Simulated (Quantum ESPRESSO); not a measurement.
# SnS (Fm-3m) in Quantum ESPRESSO: notebook

The runs below take SnS through optical spectrum, band structure, with HLE16, LDA.

All numbers are computed with Quantum ESPRESSO 7.5; they aren't measurements. Logs are shortened: lines on timing, memory, paths and dates and some standing lists are left out, and cuts for length are marked.

## (1) The crystal as given

The structure is cubic, space group Fm-3m (No. 225). Conventional cell: a = 5.800 Å, b = 5.800 Å, c = 5.800 Å, α = 90.00°, β = 90.00°, γ = 90.00°. Sn (site symmetry m-3m) has 6 S at 2.90 Å as nearest neighbours. S (site symmetry m-3m) has 6 Sn at 2.90 Å as nearest neighbours.

Measurements of this composition are mostly on another form, of space group No. 62.

## (2) Optical spectrum, HLE16, spin-orbit coupling, no magnetisation

The input, pw.in:

```
&CONTROL
  calculation = 'scf'
  prefix = 'pwscf'
  outdir = './tmp'
  pseudo_dir = './pseudo'
  tprnfor = .true.
  tstress = .true.
  disk_io = 'low'
/
&SYSTEM
  ibrav = 0
  nat = 2
  ntyp = 2
  ecutwfc = 102
  nbnd = 67
  input_dft = 'XC-000I-000I-545L-000I-000I-000I'
  occupations = 'smearing'
  smearing = 'fd'
  degauss = 0.00183747
  noncolin = .true.
  lspinorb = .true.
  nosym = .true.
  noinv = .true.
/
&ELECTRONS
  conv_thr = 4d-10
  electron_maxstep = 120
  mixing_beta = 0.5
/
ATOMIC_SPECIES
Sn   118.7100 Sn.upf
S     32.0600 S.upf
CELL_PARAMETERS angstrom
   0.0000000000    2.9000000000    2.9000000000
   2.9000000000    0.0000000000    2.9000000000
   2.9000000000    2.9000000000    0.0000000000
ATOMIC_POSITIONS angstrom
Sn     2.9000000000    2.9000000000    2.9000000000
S      0.0000000000    0.0000000000    0.0000000000
K_POINTS automatic
3 3 3 0 0 0
```

The input, epsilon.in:

```
&INPUTPP
  prefix = 'pwscf'
  outdir = './tmp'
  calculation = 'eps'
/
&ENERGY_GRID
  smeartype = 'gauss'
  intersmear = 0.1
  intrasmear = 0
  wmin = 0
  wmax = 25
  nw = 251
/
```

Potentials or basis: PseudoDojo 0.4 FR PBEsol stringent.

The run is started by

```
$ OMP_NUM_THREADS=1 pw.x -in pw.in > pw.out
$ OMP_NUM_THREADS=1 epsilon.x -in epsilon.in > epsilon.out
```

pw.out:

```text
This program is part of the open-source Quantum ESPRESSO suite
     for quantum simulation of materials; please cite
         "P. Giannozzi et al., J. Phys.:Condens. Matter 21 395502 (2009);
         "P. Giannozzi et al., J. Phys.:Condens. Matter 29 465901 (2017);
         "P. Giannozzi et al., J. Chem. Phys. 152 154105 (2020);
     in publications or presentations arising from this work. More details at

     IMPORTANT: XC functional enforced from input :
     Exchange-correlation= XC-000I-000I-545L-000I-000I-000I
                           (   0   0   0 545   0   0   0)
     Any further DFT definition will be discarded
     Please, verify this is what you really want

     G-vector sticks info
     --------------------
     sticks:   dense  smooth     PW     G-vecs:    dense   smooth      PW
     Sum        1675    1675    475                45767    45767    6855

     Using Slab Decomposition

     bravais-lattice index     =            0
     lattice parameter (alat)  =       7.7502  a.u.
     unit-cell volume          =     329.1703 (a.u.)^3
     number of atoms/cell      =            2
     number of atomic types    =            2
     number of electrons       =        28.00
     number of Kohn-Sham states=           67
     kinetic-energy cutoff     =     102.0000  Ry
     charge density cutoff     =     408.0000  Ry
     scf convergence threshold =      4.0E-10
     mixing beta               =       0.5000
     number of iterations used =            8  plain     mixing
     Exchange-correlation= XC-000I-000I-545L-000I-000I-000I
                           (   0   0   0 545   0   0   0)
     Non magnetic calculation with spin-orbit

     celldm(1)=   7.750181  celldm(2)=   0.000000  celldm(3)=   0.000000
     celldm(4)=   0.000000  celldm(5)=   0.000000  celldm(6)=   0.000000

[... 8 lines left out ...]
               b(3) = (  0.707107  0.707107 -0.707107 )

     PseudoPot. # 1 for Sn read from file:
     Sn.upf
     Pseudo is Norm-conserving + core correction, Zval = 22.0
     Generated using ONCVPSP code by D. R. Hamann
     Using radial grid of 1648 points, 10 beta functions with:
                l(1) =   0
                l(2) =   0
                l(3) =   1
                l(4) =   1
                l(5) =   1
                l(6) =   1
                l(7) =   2
                l(8) =   2
                l(9) =   2
               l(10) =   2

     PseudoPot. # 2 for S  read from file:
     S.upf
     Pseudo is Norm-conserving + core correction, Zval =  6.0
     Generated using ONCVPSP code by D. R. Hamann
     Using radial grid of 1146 points, 10 beta functions with:
                l(1) =   0
                l(2) =   0
                l(3) =   1
                l(4) =   1
                l(5) =   1
                l(6) =   1
                l(7) =   2
                l(8) =   2
                l(9) =   2
               l(10) =   2

     atomic species   valence    mass     pseudopotential
     Sn               22.00   118.71000     Sn( 1.00)
     S                 6.00    32.06000     S ( 1.00)

     No symmetry found

   Cartesian axes

     site n.     atom                  positions (alat units)
         1        Sn     tau(   1) = (   0.7071068   0.7071068   0.7071068  )
         2        S      tau(   2) = (   0.0000000   0.0000000   0.0000000  )

     number of k points=    27  Fermi-Dirac smearing, width (Ry)=  0.0018
                       cart. coord. in units 2pi/alat
        k(    1) = (   0.0000000   0.0000000   0.0000000), wk =   0.0370370
        k(    2) = (   0.2357023   0.2357023  -0.2357023), wk =   0.0370370
        k(    3) = (  -0.2357023  -0.2357023   0.2357023), wk =   0.0370370
        k(    4) = (   0.2357023  -0.2357023   0.2357023), wk =   0.0370370
        k(    5) = (   0.4714045   0.0000000  -0.0000000), wk =   0.0370370
        k(    6) = (  -0.0000000  -0.4714045   0.4714045), wk =   0.0370370
[... 19 lines left out ...]
        k(   26) = (   0.2357023   0.2357023  -0.7071068), wk =   0.0370370
        k(   27) = (  -0.2357023  -0.2357023  -0.2357023), wk =   0.0370370

     Dense  grid:    45767 G-vectors     FFT dimensions: (  50,  50,  50)

     WARNING: libxc functional with ID  545 depends
      on external parameters: check the user_guide of
      QE if you need to modify them or to check their
      default values.

     Initial potential from superposition of free atoms

     starting charge      27.9985, renormalised to      28.0000
     Starting wfcs are   34 randomized atomic wfcs +   33 random wfcs

     Self-consistent Calculation

     iteration #  1     ecut=   102.00 Ry     beta= 0.50
     Davidson diagonalization with overlap
     ethr =  1.00E-02,  avg # of iterations =  7.5

     total energy              =    -480.62560796 Ry
     estimated scf accuracy    <       0.43077291 Ry

     iteration #  2     ecut=   102.00 Ry     beta= 0.50
     Davidson diagonalization with overlap
     ethr =  1.54E-03,  avg # of iterations =  1.0
[... 50 lines left out ...]
     total energy              =    -480.70253076 Ry
     estimated scf accuracy    <          6.0E-10 Ry

     iteration # 10     ecut=   102.00 Ry     beta= 0.50
     Davidson diagonalization with overlap
     ethr =  2.14E-12,  avg # of iterations =  2.7

     End of self-consistent calculation

          k = 0.0000 0.0000 0.0000 (  5769 PWs)   bands (ev):

  -126.5674-126.5674 -87.4152 -87.4152 -79.6725 -79.6725 -79.6725 -79.6725
   -17.9709 -17.9709 -17.9709 -17.9709 -16.8769 -16.8769 -16.8650 -16.8650
   -16.8650 -16.8650  -6.2902  -6.2902   2.8247   2.8247   4.9587   4.9587
     5.1209   5.1209   5.1209   5.1209  12.1059  12.1059  12.9534  12.9534
    12.9534  12.9534  14.3117  14.3117  14.3117  14.3117  14.3443  14.3443
    16.0589  16.0589  16.0589  16.0589  18.3263  18.3263  19.1726  19.1726
    28.6132  28.6132  28.6132  28.6132  28.6637  28.6637  29.5101  29.5101
    29.6120  29.6120  29.6120  29.6120  31.9893  31.9893  31.9893  31.9893
    32.4651  32.4651  32.4651
[... 15 lines left out ...]
  -126.5674-126.5674 -87.4152 -87.4152 -79.6726 -79.6726 -79.6725 -79.6725
   -17.9708 -17.9708 -17.9670 -17.9670 -16.8731 -16.8731 -16.8668 -16.8668
   -16.8606 -16.8606  -5.6184  -5.6184   0.3075   0.3075   5.1604   5.1604
     5.2305   5.2305   7.1707   7.1707   9.4301   9.4301   9.9439   9.9439
    10.2247  10.2247  15.7184  15.7184  16.5098  16.5098  16.5103  16.5103
    20.7068  20.7068  20.9778  20.9778  21.0686  21.0686  22.7383  22.7383
    22.7529  22.7529  23.3131  23.3131  25.9386  25.9386  28.6393  28.6393
    28.7194  28.7194  31.3546  31.3546  31.3650  31.3650  31.7015  31.7015
    33.3708  33.3709  33.5489

          k = 0.2357-0.2357 0.2357 (  5714 PWs)   bands (ev):

  -126.5674-126.5674 -87.4152 -87.4152 -79.6726 -79.6726 -79.6725 -79.6725
   -17.9708 -17.9708 -17.9670 -17.9670 -16.8731 -16.8731 -16.8668 -16.8668
   -16.8606 -16.8606  -5.6184  -5.6184   0.3075   0.3075   5.1604   5.1604
     5.2305   5.2305   7.1707   7.1707   9.4301   9.4301   9.9439   9.9439
    10.2247  10.2247  15.7184  15.7184  16.5098  16.5098  16.5103  16.5103
    20.7068  20.7068  20.9778  20.9778  21.0686  21.0686  22.7383  22.7383
    22.7529  22.7529  23.3131  23.3131  25.9386  25.9386  28.6393  28.6393
    28.7194  28.7194  31.3546  31.3546  31.3650  31.3650  31.7015  31.7015
    33.3708  33.3709  33.5487
[... 99 lines left out ...]
  -126.5674-126.5674 -87.4152 -87.4152 -79.6726 -79.6726 -79.6725 -79.6725
   -17.9689 -17.9689 -17.9685 -17.9685 -16.8723 -16.8723 -16.8684 -16.8684
   -16.8593 -16.8593  -5.4182  -5.4182   1.1527   1.1527   4.0641   4.0641
     4.1961   4.1961   4.5089   4.5089  11.3301  11.3301  12.2134  12.2134
    12.5967  12.5967  13.0073  13.0073  17.2558  17.2558  19.0967  19.0967
    19.2172  19.2172  19.7179  19.7179  22.7287  22.7287  23.1135  23.1135
    23.1594  23.1594  24.0190  24.0190  24.8957  24.8957  25.5512  25.5512
    29.0547  29.0547  30.2123  30.2123  30.2871  30.2871  30.3439  30.3439
    31.8703  31.8704  31.9004

          k = 0.2357 0.2357 0.2357 (  5714 PWs)   bands (ev):

  -126.5674-126.5674 -87.4152 -87.4152 -79.6726 -79.6726 -79.6725 -79.6725
   -17.9708 -17.9708 -17.9670 -17.9670 -16.8731 -16.8731 -16.8668 -16.8668
   -16.8606 -16.8606  -5.6184  -5.6184   0.3075   0.3075   5.1604   5.1604
     5.2305   5.2305   7.1707   7.1707   9.4301   9.4301   9.9439   9.9439
    10.2247  10.2247  15.7184  15.7184  16.5098  16.5098  16.5103  16.5103
    20.7068  20.7068  20.9778  20.9778  21.0686  21.0686  22.7383  22.7383
    22.7529  22.7529  23.3131  23.3131  25.9386  25.9386  28.6393  28.6393
    28.7194  28.7194  31.3546  31.3546  31.3650  31.3650  31.7015  31.7015
    33.3708  33.3709  33.5480
[... 99 lines left out ...]
  -126.5674-126.5674 -87.4152 -87.4152 -79.6726 -79.6726 -79.6726 -79.6726
   -17.9692 -17.9692 -17.9668 -17.9668 -16.8706 -16.8706 -16.8663 -16.8663
   -16.8611 -16.8611  -5.1037  -5.1037   0.4050   0.4050   2.9025   2.9025
     4.5821   4.5821   5.8580   5.8580  10.3964  10.3964  10.8528  10.8528
    12.5957  12.5957  15.1586  15.1586  17.5291  17.5291  18.0257  18.0257
    19.8162  19.8162  21.4568  21.4568  22.0864  22.0864  22.7960  22.7960
    24.5103  24.5103  25.4488  25.4488  26.1620  26.1620  26.7769  26.7769
    28.6064  28.6064  28.9705  28.9705  29.2479  29.2479  29.7382  29.7382
    30.6143  30.6143  32.9236

          k = 0.2357-0.7071 0.2357 (  5726 PWs)   bands (ev):

  -126.5674-126.5674 -87.4152 -87.4152 -79.6726 -79.6726 -79.6726 -79.6726
   -17.9692 -17.9692 -17.9668 -17.9668 -16.8706 -16.8706 -16.8663 -16.8663
   -16.8611 -16.8611  -5.1037  -5.1037   0.4050   0.4050   2.9025   2.9025
     4.5821   4.5821   5.8580   5.8580  10.3964  10.3964  10.8528  10.8528
    12.5957  12.5957  15.1586  15.1586  17.5291  17.5291  18.0257  18.0257
    19.8162  19.8162  21.4568  21.4568  22.0864  22.0864  22.7960  22.7960
    24.5103  24.5103  25.4488  25.4488  26.1620  26.1620  26.7769  26.7769
    28.6064  28.6064  28.9705  28.9705  29.2479  29.2479  29.7382  29.7382
    30.6143  30.6143  32.9239
[... 15 lines left out ...]
  -126.5674-126.5674 -87.4152 -87.4152 -79.6726 -79.6726 -79.6726 -79.6726
   -17.9692 -17.9692 -17.9668 -17.9668 -16.8706 -16.8706 -16.8663 -16.8663
   -16.8611 -16.8611  -5.1037  -5.1037   0.4050   0.4050   2.9025   2.9025
     4.5821   4.5821   5.8580   5.8580  10.3964  10.3964  10.8528  10.8528
    12.5957  12.5957  15.1586  15.1586  17.5291  17.5291  18.0257  18.0257
    19.8162  19.8162  21.4568  21.4568  22.0864  22.0864  22.7960  22.7960
    24.5103  24.5103  25.4488  25.4488  26.1620  26.1620  26.7769  26.7769
    28.6064  28.6064  28.9705  28.9705  29.2479  29.2479  29.7382  29.7382
    30.6143  30.6143  32.9238

          k =-0.2357-0.2357-0.2357 (  5714 PWs)   bands (ev):

  -126.5674-126.5674 -87.4152 -87.4152 -79.6726 -79.6726 -79.6725 -79.6725
   -17.9708 -17.9708 -17.9670 -17.9670 -16.8731 -16.8731 -16.8668 -16.8668
   -16.8606 -16.8606  -5.6184  -5.6184   0.3075   0.3075   5.1604   5.1604
     5.2305   5.2305   7.1707   7.1707   9.4301   9.4301   9.9439   9.9439
    10.2247  10.2247  15.7184  15.7184  16.5098  16.5098  16.5103  16.5103
    20.7068  20.7068  20.9778  20.9778  21.0686  21.0686  22.7383  22.7383
    22.7529  22.7529  23.3131  23.3131  25.9386  25.9386  28.6393  28.6393
    28.7194  28.7194  31.3546  31.3546  31.3650  31.3650  31.7015  31.7015
    33.3708  33.3710  33.5491

     the Fermi energy is     8.7028 ev

!    total energy              =    -480.70253077 Ry
     estimated scf accuracy    <          6.0E-11 Ry
     smearing contrib. (-TS)   =      -0.00000000 Ry
     internal energy E=F+TS    =    -480.70253077 Ry

     The total energy is F=E-TS. E is the sum of the following terms:
     one-electron contribution =    -326.33311041 Ry
     hartree contribution      =     166.10003649 Ry
     xc contribution           =     -76.69961713 Ry
     ewald contribution        =    -243.76983972 Ry

     convergence has been achieved in  10 iterations

     Forces acting on atoms (cartesian axes, Ry/au):

     atom    1 type  1   force =    -0.00000001   -0.00000010   -0.00000008
     atom    2 type  2   force =     0.00000001    0.00000010    0.00000008

     Total force =     0.000000     Total SCF correction =     0.000006
     SCF correction compared to forces is large: reduce conv_thr to get better values

     Computing stress (Cartesian axis) and pressure

          total   stress  (Ry/bohr**3)                   (kbar)     P=      -86.33
  -0.00058688   0.00000000   0.00000000          -86.33        0.00        0.00
   0.00000000  -0.00058688   0.00000000            0.00      -86.33        0.00
   0.00000000   0.00000000  -0.00058688            0.00        0.00      -86.33

=------------------------------------------------------------------------------=
   JOB DONE.
=------------------------------------------------------------------------------=
```

Run time: 6.6 min. Hardware: 1 thread of Arm Neoverse V2, shared host; peak memory 0.49 GiB.

Results:

```yaml
Free_energy: -6540.2911 eV
Pressure: -8.6 GPa
```

Dielectric function (mean over the directions given):
| energy (eV) | real part | imaginary part |
| --- | --- | --- |
| 0.30 | 9.14 | 0.02 |
| 1.30 | 10.44 | 0.14 |
| 2.30 | 2.47 | 13.61 |
| 3.30 | -1.52 | 2.05 |
| 4.40 | 5.96 | 4.97 |
| 5.40 | -6.59 | 1.67 |
| 6.40 | -5.45 | 1.92 |
| 7.50 | 1.79 | 0.42 |
| 8.50 | 4.18 | 6.06 |
| 9.50 | -6.10 | 2.18 |
| 10.60 | -2.89 | 4.30 |
| 11.60 | -3.29 | 0.65 |
| 12.60 | -0.57 | 0.17 |
| 13.70 | -0.28 | 0.19 |
| 14.70 | -0.59 | 1.78 |
| 15.70 | -0.28 | 0.77 |
| 16.80 | 0.97 | 0.61 |
| 17.80 | -0.14 | 0.10 |
| 18.80 | -0.07 | 0.15 |
| 19.90 | 0.72 | 1.17 |

Caveat: the k mesh is coarse (spacing up to 0.63 Å⁻¹), so the values aren't converged; the potentials were made for another functional, which shifts forces and pressure; the potentials were made for a functional far from this one; the program leaves the non-local potential out of the optical matrix elements, which shifts intensities by tens of percent; spectra need much finer meshes, so this one isn't converged; independent-particle spectra lack excitons.

(Continued in part 2 of 2.)
